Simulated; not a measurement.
# SrBiAu at several levels of theory

One geometry, relaxed with PBE, and single points on it; plane waves with PAW potentials, scalar-relativistic unless the row names spin-orbit coupling. No spin polarisation. Meshes are on the primitive cell of 6 atoms. Gaps are the least over mesh and band path; pressure is positive in compression. Smearing is Gaussian, 0.10 eV.

```xyz
6
Lattice="5.5256 0.0000 0.0000 -2.7628 4.7853 0.0000 0.0000 0.0000 6.6368" Properties=species:S:1:pos:R:3 pbc="T T T"
Sr    0.0000    3.1902    1.6592
Sr    2.7628    1.5951    4.9776
Bi    0.0000    3.1902    4.9776
Bi    2.7628    1.5951    1.6592
Au    0.0000    0.0000    0.0000
Au    0.0000    0.0000    3.3184
```

```
level cutoff (eV) k mesh gap (eV) pressure (GPa) rough cost with bands (core-min)
  PBE          420   9×9×6         0             0.0                               2.7
```

Problem. What do r2SCAN, PBE with spin-orbit coupling, PBEsol give on the same cell?

Solution.
```
                       level cutoff (eV) k mesh gap (eV) pressure (GPa) rough cost with bands (core-min)
                      r2SCAN          500   9×9×6         0            -0.7                                 5
PBE with spin-orbit coupling          420   9×9×6         0             0.4                                12
                      PBEsol          420   9×9×6         0            -2.8                               2.6
```

Spin-orbit coupling is left out except in a row that names it, which matters for the bands of heavy elements.

Hardware used for the timed runs behind this: one thread of Arm Neoverse V1. The hosts were shared, and the program was a development build.
